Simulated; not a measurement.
# C: energy above lowest point as volume scale varies

Results calculated with an electronic-structure code, not measured. Free energy against uniform scaling of the volume at fixed shape and fractions; periodic cell, basis, potentials, k mesh and filling as listed.

The cell before it is scaled or strained (space group R-3m, No. 166):
```
C
1.0
      1.2332     0.7120     8.2826
     -1.2332     0.7120     8.2826
      0.0000    -1.4240     8.2826
C
4
Direct
  0.91283 0.91283 0.91283
  0.24615 0.24615 0.24615
  0.75385 0.75385 0.75385
  0.08717 0.08717 0.08717
```

Settings of every row: functional PBE; dispersion none; potentials norm-conserving; wave cutoff 1115.7 eV; density cutoff 4462.7 eV; k mesh 11x11x11; k shift 0x0x0; occupations fermi dirac; smearing width 0.01 eV; spin none.

Limits: a layered crystal: even scaling strains the bonds within the layers, so this curve is stiffer than the crystal under pressure; the cell comes from a prototype or a list of computed structures and needn't be the stable phase.

```csv
row,volume scale,V (Å³/atom),energy above lowest point (meV/atom)
1,0.94,10.254,30.2
2,0.96,10.472,13.1
3,0.98,10.69,?
4,1,10.909,0
5,1.02,11.127,2.9
6,1.04,11.345,11.3
7,1.06,11.563,24.8
```

Question: what energy above lowest point should row 3 give?

Worked fit of energy above lowest point. Take u = (V_r/V)^(2/3) − 1 with V_r = 11.018 Å³ an atom, which is twice the finite (Eulerian) strain; such expansions in the strain, on which the Birch-Murnaghan equation of state is built, carry the rest volume and the bulk modulus. The shown rows have u = 0.04907, 0.03446, 0.00665, -0.00654, -0.01931, -0.03167. Least squares give energy above lowest point = 0.72 − 219.2 × u + 16936 × u² − 4619 × u³ meV/atom; a parabola predicts inner rows, each left out in turn, worse (root mean square 0.093 against 0.025 meV/atom). All shown rows lie on it to the printed digit. Its lowest point lies at u = 0.0065, or V = 10.91 Å³ an atom, and the curvature there gives the bulk modulus at fixed shape and fractions, B = (4/9)(1 + u)² E″(u)/V = 223 GPa. Letting shape and atoms relax would as a rule lower it, by much in layered, chain or molecular crystals. The withheld row has u = 0.02035, so the fit gives 0.72 − 219.2 × (0.02035) + 16936 × (0.02035)² − 4619 × (0.02035)³ = 3.2 meV/atom.

The calculation gave 3.2 meV/atom. The fit meets it to the printed digit.

Timing: 7 timed runs behind this (inputs of 4 atoms) needed 9.2 to 10 s of wall time each (median 9.4 s), on one thread of Arm Neoverse V2. The hosts were shared, and the program was a development build.
